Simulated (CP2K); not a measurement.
The system is AlIr.

```
Ir Al
1.0
     2.99455    0.00000    0.00000
     0.00000    2.99455    0.00000
     0.00000    0.00000    2.99455
Ir Al
1 1
Direct
  0.50000 0.50000 0.50000
  0.00000 0.00000 0.00000
```

The cell comes from a database or a generator and needn't be the stable form of this composition.

Base run:

- Program: CP2K 2026.2
- Functional: revPBE
- Potentials or basis: POTENTIAL_UZH Ir GTH-PBE-q17, Al GTH-PBE-q3; TZVP-MOLOPT-PBE-GTH basis
- Density cutoff: 9184 eV
- k mesh: 9 × 9 × 9
- Occupations: fermi-dirac, width 0.05 eV
- Spin: no spin polarisation

Its results: band gap on the k mesh none (metal or under the smearing width); pressure 5.6 GPa.

Task: The run is repeated on the same cell with these changes: functional from revPBE to PBEsol. What comes out?

Result: Band gap on the k mesh none (metal or under the smearing width); pressure 0.3 GPa.

PBEsol binds more tightly than revPBE, so the same cell stands under less pressure.

Caveats: the potentials were made for another functional, which shifts forces and pressure; spin-orbit coupling is left out, which moves the levels of the heavy elements; the basis of atomic orbitals isn't converged, which shifts pressures, moduli and gaps.

Wall times with 2 atoms in the input: PBEsol band structure, 60 s; revPBE band structure, 61 s. They ran on one thread of Arm Neoverse V1. Launch command: `OMP_NUM_THREADS=1 cp2k.psmp -i alir_bands.inp -o alir_bands.out`. Each time covers all that its run computed. The hosts were shared with other jobs, which can slow a run.
